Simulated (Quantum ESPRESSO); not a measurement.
# CaMn2P2 (P-3m1) in Quantum ESPRESSO: reference runs

How does CaMn2P2 come out in PBE? The cell is run as given and disturbed.

Everything below comes from runs of Quantum ESPRESSO 7.5. Logs are shortened: lines on timing, memory, paths and dates and some standing lists are left out, and cuts for length are marked.

**What was measured.**

“First-order transitions at the Neel temperatures of trigonal SrMn2P2 and CaMn2P2 single crystals containing corrugated-honeycomb Mn sublattices”, 2021, arxiv:2105.02394 reports, for a bulk crystal of CaMn2P2: band gap 0.088 ± 0.001 eV (from transport).

The results are compared with them further down.

### 1 The crystal as given

It takes space group P-3m1 (No. 164, trigonal). Conventional cell: a = 3.795 Å, b = 3.795 Å, c = 6.782 Å, α = 90.00°, β = 90.00°, γ = 120.00°. Mn (site symmetry 3m) has 4 P at 2.27 to 2.30 Å as nearest neighbours. Ca (site symmetry -3m) has 6 P at 2.91 Å as nearest neighbours. P (site symmetry 3m) is surrounded by 4 Mn at 2.27 to 2.30 Å.

The cell is a database's computed one.

### 2 Single point, PBE, collinear spin, ferromagnetic start

pw.in

```
&CONTROL
  calculation = 'scf'
  prefix = 'pwscf'
  outdir = './tmp'
  pseudo_dir = './pseudo'
  tprnfor = .true.
  tstress = .true.
  disk_io = 'low'
/
&SYSTEM
  ibrav = 0
  nat = 5
  ntyp = 3
  ecutwfc = 65
  ecutrho = 780
  nbnd = 37
  occupations = 'smearing'
  smearing = 'fd'
  degauss = 0.00367493
  nspin = 2
  starting_magnetization(1) = 0.2667
  starting_magnetization(2) = 0
  starting_magnetization(3) = 0
/
&ELECTRONS
  conv_thr = 1d-09
  electron_maxstep = 120
  mixing_beta = 0.3
/
ATOMIC_SPECIES
Mn    54.9380 mn_pbe_v1.5.uspp.F.UPF
Ca    40.0780 Ca_pbe_v1.uspp.F.UPF
P     30.9738 P.pbe-n-rrkjus_psl.1.0.0.UPF
CELL_PARAMETERS angstrom
   3.7945547274    0.0000000000    0.0000000000
  -1.8972773637    3.2861807900    0.0000000000
   0.0000000000    0.0000000000    6.7817440000
ATOMIC_POSITIONS crystal
Mn     0.6666666667    0.3333333333    0.3833500000
Mn     0.3333333333    0.6666666667    0.6166500000
Ca     0.0000000000    0.0000000000    0.0000000000
P      0.3333333333    0.6666666667    0.2819950000
P      0.6666666667    0.3333333333    0.7180050000
K_POINTS automatic
8 8 4 0 0 0
```

pp_density.in

```
&INPUTPP
  prefix = 'pwscf'
  outdir = './tmp'
  filplot = 'density.dat'
  plot_num = 0
/
&PLOT
  nfile = 1
  filepp(1) = 'density.dat'
  iflag = 3
  output_format = 6
  fileout = 'density.cube'
/
```

pp_potential.in

```
&INPUTPP
  prefix = 'pwscf'
  outdir = './tmp'
  filplot = 'potential.dat'
  plot_num = 11
/
&PLOT
  nfile = 1
  filepp(1) = 'potential.dat'
  iflag = 3
  output_format = 6
  fileout = 'potential.cube'
/
```

pp_spin.in

```
&INPUTPP
  prefix = 'pwscf'
  outdir = './tmp'
  filplot = 'spin.dat'
  plot_num = 6
/
&PLOT
  nfile = 1
  filepp(1) = 'spin.dat'
  iflag = 3
  output_format = 6
  fileout = 'spin.cube'
/
```

Potentials or basis: SSSP 1.3 efficiency PBE.

Started as:

```bash
> OMP_NUM_THREADS=1 mpirun -n 2 pw.x -nk 2 -in pw.in > pw.out
> OMP_NUM_THREADS=1 mpirun -n 1 pp.x -in pp_density.in > pp_density.out
> OMP_NUM_THREADS=1 mpirun -n 1 pp.x -in pp_potential.in > pp_potential.out
> OMP_NUM_THREADS=1 mpirun -n 1 pp.x -in pp_spin.in > pp_spin.out
```

pw.out:

```text
This program is part of the open-source Quantum ESPRESSO suite
     for quantum simulation of materials; please cite
         "P. Giannozzi et al., J. Phys.:Condens. Matter 21 395502 (2009);
         "P. Giannozzi et al., J. Phys.:Condens. Matter 29 465901 (2017);
         "P. Giannozzi et al., J. Chem. Phys. 152 154105 (2020);
     in publications or presentations arising from this work. More details at

     Message from routine setup:
     using ibrav=0 with symmetry is DISCOURAGED, use correct ibrav instead

     K-points division:     npool     =       2
     Subspace diagonalization in iterative solution of the eigenvalue problem:
     a serial algorithm will be used

     G-vector sticks info
     --------------------
     sticks:   dense  smooth     PW     G-vecs:    dense   smooth      PW
     Sum        2749     925    265               209909    40469    6299

     Using Slab Decomposition

     bravais-lattice index     =            0
     lattice parameter (alat)  =       7.1707  a.u.
     unit-cell volume          =     570.6769 (a.u.)^3
     number of atoms/cell      =            5
     number of atomic types    =            3
     number of electrons       =        50.00
     number of Kohn-Sham states=           37
     kinetic-energy cutoff     =      65.0000  Ry
     charge density cutoff     =     780.0000  Ry
     scf convergence threshold =      1.0E-09
     mixing beta               =       0.3000
     number of iterations used =            8  plain     mixing
     Exchange-correlation= PBE
                           (   1   4   3   4   0   0   0)

     celldm(1)=   7.170669  celldm(2)=   0.000000  celldm(3)=   0.000000
     celldm(4)=   0.000000  celldm(5)=   0.000000  celldm(6)=   0.000000

     crystal axes: (cart. coord. in units of alat)
               a(1) = (   1.000000   0.000000   0.000000 )
               a(2) = (  -0.500000   0.866025   0.000000 )
               a(3) = (   0.000000   0.000000   1.787231 )

     reciprocal axes: (cart. coord. in units 2 pi/alat)
               b(1) = (  1.000000  0.577350 -0.000000 )
               b(2) = (  0.000000  1.154701  0.000000 )
               b(3) = (  0.000000 -0.000000  0.559525 )

     PseudoPot. # 1 for Mn read from file:
     mn_pbe_v1.5.uspp.F.UPF
     Pseudo is Ultrasoft + core correction, Zval = 15.0
     Generated by new atomic code, or converted to UPF format
     Using radial grid of  859 points,  6 beta functions with:
                l(1) =   0
                l(2) =   0
                l(3) =   1
                l(4) =   1
                l(5) =   2
                l(6) =   2
     Q(r) pseudized with  8 coefficients,  rinner =    0.950   0.950   0.950
                                                       0.950   0.950

     PseudoPot. # 2 for Ca read from file:
     Ca_pbe_v1.uspp.F.UPF
     Pseudo is Ultrasoft + core correction, Zval = 10.0
     Generated by new atomic code, or converted to UPF format
     Using radial grid of  845 points,  6 beta functions with:
                l(1) =   0
                l(2) =   0
                l(3) =   1
                l(4) =   1
                l(5) =   2
                l(6) =   2
     Q(r) pseudized with  8 coefficients,  rinner =    1.500   1.500   1.500
                                                       1.500   1.500

     PseudoPot. # 3 for P  read from file:
     P.pbe-n-rrkjus_psl.1.0.0.UPF
     Pseudo is Ultrasoft + core correction, Zval =  5.0
     Generated using "atomic" code by A. Dal Corso  v.5.1
     Using radial grid of 1147 points,  6 beta functions with:
                l(1) =   0
                l(2) =   0
                l(3) =   1
                l(4) =   1
                l(5) =   2
                l(6) =   2
     Q(r) pseudized with 0 coefficients

     atomic species   valence    mass     pseudopotential
     Mn               15.00    54.93800     Mn( 1.00)
     Ca               10.00    40.07800     Ca( 1.00)
     P                 5.00    30.97380     P ( 1.00)

     Starting magnetic structure
     atomic species   magnetization
     Mn              0.267
     Ca              0.000
     P               0.000

     12 Sym. Ops., with inversion, found

   Cartesian axes

     site n.     atom                  positions (alat units)
         1        Mn     tau(   1) = (   0.5000000   0.2886751   0.6851348  )
         2        Mn     tau(   2) = (  -0.0000000   0.5773503   1.1020957  )
         3        Ca     tau(   3) = (   0.0000000   0.0000000   0.0000000  )
         4        P      tau(   4) = (  -0.0000000   0.5773503   0.5039901  )
         5        P      tau(   5) = (   0.5000000   0.2886751   1.2832404  )

     number of k points=    35  Fermi-Dirac smearing, width (Ry)=  0.0037
                       cart. coord. in units 2pi/alat
        k(    1) = (   0.0000000   0.0000000   0.0000000), wk =   0.0039062
        k(    2) = (   0.0000000   0.0000000   0.1398812), wk =   0.0078125
        k(    3) = (   0.0000000   0.0000000  -0.2797625), wk =   0.0039062
        k(    4) = (   0.0000000   0.1443376   0.0000000), wk =   0.0234375
        k(    5) = (   0.0000000   0.1443376   0.1398812), wk =   0.0234375
        k(    6) = (   0.0000000   0.1443376  -0.2797625), wk =   0.0234375
[... 27 lines left out ...]
        k(   34) = (  -0.1250000   0.3608439  -0.1398812), wk =   0.0468750
        k(   35) = (  -0.1250000   0.5051815  -0.1398812), wk =   0.0468750

     Dense  grid:   209909 G-vectors     FFT dimensions: (  64,  64, 120)

     Smooth grid:    40469 G-vectors     FFT dimensions: (  40,  40,  72)

     Check: negative core charge=   -0.000008
     Generating pointlists ...
     new r_m :   0.2467 (alat units)  1.7691 (a.u.) for type    1
     new r_m :   0.3161 (alat units)  2.2669 (a.u.) for type    2
     new r_m :   0.2467 (alat units)  1.7691 (a.u.) for type    3

     Initial potential from superposition of free atoms

     starting charge      48.9941, renormalised to      50.0000
     Starting wfcs are   44 randomized atomic wfcs

     Self-consistent Calculation

     iteration #  1     ecut=    65.00 Ry     beta= 0.30
     Davidson diagonalization with overlap
     ethr =  1.00E-02,  avg # of iterations =  3.7

     total energy              =    -525.26938823 Ry
     estimated scf accuracy    <       1.66922628 Ry

     total magnetization       =     4.94 Bohr mag/cell
     absolute magnetization    =     5.41 Bohr mag/cell
[... 138 lines left out ...]
     total magnetization       =     3.95 Bohr mag/cell
     absolute magnetization    =     4.48 Bohr mag/cell

     iteration # 16     ecut=    65.00 Ry     beta= 0.30
     Davidson diagonalization with overlap
     ethr =  4.51E-12,  avg # of iterations =  3.5

     Magnetic moment per site  (integrated on atomic sphere of radius R)
     atom   1 (R=0.247)  charge= 12.8536  magn=  1.9014
     atom   2 (R=0.247)  charge= 12.8536  magn=  1.9014
     atom   3 (R=0.316)  charge=  8.3559  magn= -0.0015
     atom   4 (R=0.247)  charge=  2.6912  magn= -0.0806
     atom   5 (R=0.247)  charge=  2.6912  magn= -0.0806

     End of self-consistent calculation

 ------ SPIN UP ------------

          k = 0.0000 0.0000 0.0000 (  5031 PWs)   bands (ev):

   -69.1070 -69.0802 -37.9614 -37.9614 -37.8937 -37.8937 -37.7471 -37.6786
   -29.4249 -10.5198 -10.4176 -10.4176  -1.0066   0.3460   5.8181   7.0029
     7.0029   7.0969   7.3249   7.3249   9.0861   9.0861   9.7994  10.2536
    10.2536  12.4363  12.4363  13.0610  13.4439  13.7887  13.7887  14.6856
    14.6856  14.8609  15.4703  15.4703  15.7589

          k = 0.0000 0.0000 0.1399 (  5073 PWs)   bands (ev):
[... 97 lines left out ...]
   -69.0978 -69.0889 -37.9709 -37.9609 -37.9245 -37.8870 -37.7129 -37.6925
   -29.4089 -10.6056 -10.4724 -10.4592   0.4114   0.7812   5.5673   5.8709
     7.0940   7.6120   7.8513   8.0968   8.7648   8.9833   9.1469   9.5142
    10.1038  10.1350  10.2108  10.5287  11.4849  12.7242  13.9175  15.3618
    16.1179  16.1362  16.4698  16.6153  16.9307

          k = 0.0000-0.5774-0.2798 (  5060 PWs)   bands (ev):

   -69.0978 -69.0889 -37.9709 -37.9609 -37.9245 -37.8870 -37.7129 -37.6925
   -29.4089 -10.6054 -10.4725 -10.4592   0.3750   0.8331   5.4979   5.8021
     7.1393   7.6627   7.8852   8.0554   8.7386   9.0332   9.1661   9.4818
    10.1020  10.1170  10.1601  10.5966  12.0188  12.9349  13.3647  15.2757
    15.7197  15.7361  16.4749  16.6124  16.8511

          k = 0.1250 0.2165 0.0000 (  5047 PWs)   bands (ev):

   -69.1043 -69.0827 -37.9659 -37.9613 -37.9061 -37.8907 -37.7351 -37.6819
   -29.4186 -10.5012 -10.4903 -10.4373  -0.5548   0.5359   6.1699   6.6548
     6.7034   7.2012   7.4641   7.5547   8.9042   9.0819   9.5396   9.9769
    10.0571  11.0318  11.8069  11.8537  12.3335  13.1889  13.7772  15.0612
    15.2344  15.2762  16.3610  16.7159  17.3499
[... 147 lines left out ...]
   -69.0978 -69.0889 -37.9731 -37.9572 -37.9265 -37.8865 -37.7130 -37.6924
   -29.4089 -10.5904 -10.4750 -10.4722   0.4251   0.7458   5.7483   6.0395
     7.0335   7.4175   7.8123   8.0320   8.6507   8.9543   9.1754   9.4904
     9.8046  10.0456  10.4795  10.7688  11.3560  12.5153  14.3648  15.1527
    15.8383  16.4927  16.6937  17.1565  17.3307

 ------ SPIN DOWN ----------

          k = 0.0000 0.0000 0.0000 (  5031 PWs)   bands (ev):

   -66.8346 -66.8053 -35.7427 -35.6673 -35.6454 -35.6454 -35.5698 -35.5698
   -29.4259 -10.5339 -10.4124 -10.4124  -0.9983   0.3431   5.8828   7.8486
     7.9195   7.9195   8.1103   8.1103  10.3645  10.3645  11.6655  11.9143
    11.9143  13.2457  13.5096  13.5096  14.2324  14.6180  14.6180  14.7481
    14.7481  14.9707  15.9553  15.9553  16.5689

          k = 0.0000 0.0000 0.1399 (  5073 PWs)   bands (ev):
[... 97 lines left out ...]
   -66.8245 -66.8148 -35.7357 -35.7230 -35.6562 -35.6049 -35.5738 -35.5624
   -29.4100 -10.6006 -10.4862 -10.4541   0.3898   0.7541   5.7858   6.1250
     7.7011   8.0455   8.2245   8.5612  10.0199  10.1090  10.6956  11.0515
    11.7233  11.7829  11.9834  12.0976  12.6934  13.8080  14.6223  15.9181
    16.3382  16.4784  16.5421  16.8425  17.1373

          k = 0.0000-0.5774-0.2798 (  5060 PWs)   bands (ev):

   -66.8245 -66.8148 -35.7357 -35.7230 -35.6562 -35.6049 -35.5738 -35.5625
   -29.4100 -10.6005 -10.4862 -10.4541   0.3519   0.8068   5.7511   5.9954
     7.8067   8.1028   8.3189   8.4643  10.0790  10.1567  10.6888  10.9155
    11.6836  11.7791  12.1358  12.1402  13.0248  14.0531  14.0851  15.8918
    15.9206  16.1247  16.4808  16.8706  17.3276

          k = 0.1250 0.2165 0.0000 (  5047 PWs)   bands (ev):

   -66.8316 -66.8081 -35.7416 -35.6950 -35.6504 -35.6215 -35.5717 -35.5664
   -29.4196 -10.5151 -10.4852 -10.4322  -0.5556   0.5243   6.3300   7.2304
     7.2519   7.9742   8.1720   8.2156  10.1835  10.2982  10.9946  11.7571
    11.8674  12.3325  12.7616  13.3468  13.4275  14.1275  14.1855  15.3874
    15.4327  15.5883  16.5771  16.7965  17.7774
[... 147 lines left out ...]
   -66.8245 -66.8148 -35.7361 -35.7220 -35.6582 -35.6020 -35.5760 -35.5619
   -29.4100 -10.5855 -10.4864 -10.4696   0.4051   0.7183   6.0082   6.2915
     7.4895   7.8897   8.1958   8.3777   9.9006  10.2489  10.5199  11.0819
    11.6618  11.8581  12.0783  12.3641  12.5826  13.7432  14.9479  15.4716
    16.0966  16.5705  16.9508  17.4175  17.4787

     the Fermi energy is    11.0348 ev

!    total energy              =    -525.68974569 Ry
     estimated scf accuracy    <          7.4E-10 Ry
     smearing contrib. (-TS)   =      -0.00209217 Ry
     internal energy E=F+TS    =    -525.68765353 Ry

     The total energy is F=E-TS. E is the sum of the following terms:
     one-electron contribution =    -340.26399955 Ry
     hartree contribution      =     188.77456845 Ry
     xc contribution           =     -74.02711480 Ry
     ewald contribution        =    -300.17110763 Ry

     total magnetization       =     3.95 Bohr mag/cell
     absolute magnetization    =     4.48 Bohr mag/cell

     convergence has been achieved in  16 iterations

     Forces acting on atoms (cartesian axes, Ry/au):

     atom    1 type  1   force =     0.00000000    0.00000000    0.00120085
     atom    2 type  1   force =    -0.00000000   -0.00000000   -0.00120085
     atom    3 type  2   force =     0.00000000   -0.00000000    0.00000000
     atom    4 type  3   force =     0.00000000    0.00000000   -0.00015953
     atom    5 type  3   force =     0.00000000    0.00000000    0.00015953

     Total force =     0.001713     Total SCF correction =     0.000088

     Computing stress (Cartesian axis) and pressure

          total   stress  (Ry/bohr**3)                   (kbar)     P=       -2.22
  -0.00001076  -0.00000000   0.00000000           -1.58       -0.00        0.00
   0.00000000  -0.00001076   0.00000000            0.00       -1.58        0.00
   0.00000000   0.00000000  -0.00002377            0.00        0.00       -3.50

=------------------------------------------------------------------------------=
   JOB DONE.
=------------------------------------------------------------------------------=
```

It took 4.5 min on 2 MPI ranks of Arm Neoverse V1, shared host; peak memory 1.2 GiB.

What came out:

```
Free energy                                           : -7152.3734 eV
Pressure                                              : -0.2 GPa
Largest force                                         : 0.031 eV/Å
Band gap on the k mesh                                : none (metal or under the smearing width)
Net moment                                            : 3.95 μB per cell
Absolute moment                                       : 4.48 μB per cell
Site moments                                          : Mn +1.90; Ca -0.00; P -0.08 μB
Valence electrons inside the program's atomic spheres : Mn 12.85; Ca 8.36; P 2.69
```

Forces in eV/Å, atoms in the order of the input:
```
Mn   0.000  0.000  0.031
Mn   0.000  0.000 -0.031
Ca   0.000  0.000  0.000
P    0.000  0.000 -0.004
P    0.000  0.000  0.004
```

Stress tensor (GPa, compression positive):
```
-0.16  0.00  0.00
 0.00 -0.16  0.00
 0.00  0.00 -0.35
```

Caveat: only a ferromagnetic start was run, and an antiferromagnetic order may lie lower in energy.

(Part 1 of 2 ends here.)
